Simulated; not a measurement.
# Al2O3: how settings move the results

One table from this session's results is given with a row withheld; the runs are named, their logs left out.

Computed with an electronic-structure code (DFT PBE, scalar-relativistic, plane waves, PAW for the base; runs at other levels say so in their headings and inputs, unless a step's input says otherwise).

## The system as given

Symmetry: R3m, No. 160, trigonal system. The conventional cell has a = 3.002 Å, b = 3.002 Å, c = 17.300 Å, α = 90.00°, β = 90.00°, γ = 120.00°. Around Al (site symmetry 3m) lie 6 O at 1.96 to 1.98 Å. Around Al (site symmetry 3m) lie 5 O at 1.73 to 1.96 Å. Around O (site symmetry 3m) lie 3 Al at 1.73 Å. O (site symmetry 3m) has 4 Al at 1.92 to 1.98 Å as nearest neighbours. O (site symmetry 3m) has 4 Al at 1.96 Å as nearest neighbours.

Structure file:

```cif
data_structure
_symmetry_space_group_name_H-M 'P 1'
_symmetry_Int_Tables_number 1
_cell_length_a 6.0215
_cell_length_b 6.0215
_cell_length_c 6.0215
_cell_angle_alpha 28.866
_cell_angle_beta 28.866
_cell_angle_gamma 28.866
_cell_volume 45.00
loop_
_atom_site_label
_atom_site_type_symbol
_atom_site_fract_x
_atom_site_fract_y
_atom_site_fract_z
_atom_site_occupancy
Al1 Al 0.80706 0.80706 0.80706 1
Al2 Al 0.30674 0.30674 0.30674 1
O1 O 0.97183 0.97183 0.97183 1
O2 O 0.41788 0.41788 0.41788 1
O3 O 0.19349 0.19349 0.19349 1
```

The structure comes from the Materials Project (structure only); it is used as listed.

The first run:

Input file input.yaml:

```yaml
crystal:
  lattice:
    - [1.500843248, 0.8665122532, 5.76671378]
    - [-1.500843248, 0.8665122532, 5.76671378]
    - [0.0, -1.7330245065, 5.76671378]
  atoms:
    - { symbol: Al, position: [0.80706128, 0.80706128, 0.80706128] }
    - { symbol: Al, position: [0.30673961, 0.30673961, 0.30673961] }
    - { symbol: O, position: [0.97182741, 0.97182741, 0.97182741] }
    - { symbol: O, position: [0.41787587, 0.41787587, 0.41787587] }
    - { symbol: O, position: [0.19349481, 0.19349481, 0.19349481] }
basis:
  ecutwfc: 420
kpoints:
  mp_grid: { grid: [6, 6, 6] }
hamiltonian:
  xc: pbe
scf:
  occupations: { method: gaussian, width: 0.1 }
output:
  forces: true
  stress: true
  eigenvalues: true
```

On the command line:

```console
$ dft run input.yaml --threads 1 --pin off --max-ram 2560MiB --backend cpu --events-out ev --progress --plain --runs-dir out
```

Steps of the session up to this table: Quick check of gap, pressure and forces; The base run, for reference; Relaxation, functional: LDA; Relaxation, functional: PBEsol; Relaxing with functional PBE; Relaxing with functional r2SCAN.

One table of the session follows, with a row left open; its other results are not shown here.

It belongs to the step «What the functional of a full relaxation changes». 

```
functional  a (Å)   c (Å)  volume (Å³/atom)  gap on the mesh (eV)
       LDA      ?       ?                 ?                     ?
    PBEsol  3.016  17.323              9.10                  4.07
       PBE  3.035  17.506              9.31                  4.01
    r2SCAN  3.003  17.340              9.03                  5.06
```

Estimate the missing values for LDA.

The run gave: a (Å): 2.988; c (Å): 17.155; volume (Å³/atom): 8.84; gap on the mesh (eV): 4.36. In the column «a (Å)» it is the lowest.

Wall time of the runs with 5 atoms in the input, where recorded: PBE single point (2 runs), 0.88 to 6.6 s each; LDA cell relaxation, 35 s; PBEsol cell relaxation, 41 s; PBE cell relaxation, 44 s; r2SCAN cell relaxation, 47 s. They ran on one thread of AMD EPYC 9R45 (Zen 5). The times give a sense of scale, and aren't a controlled comparison. The hosts were shared, and the program was a development build.
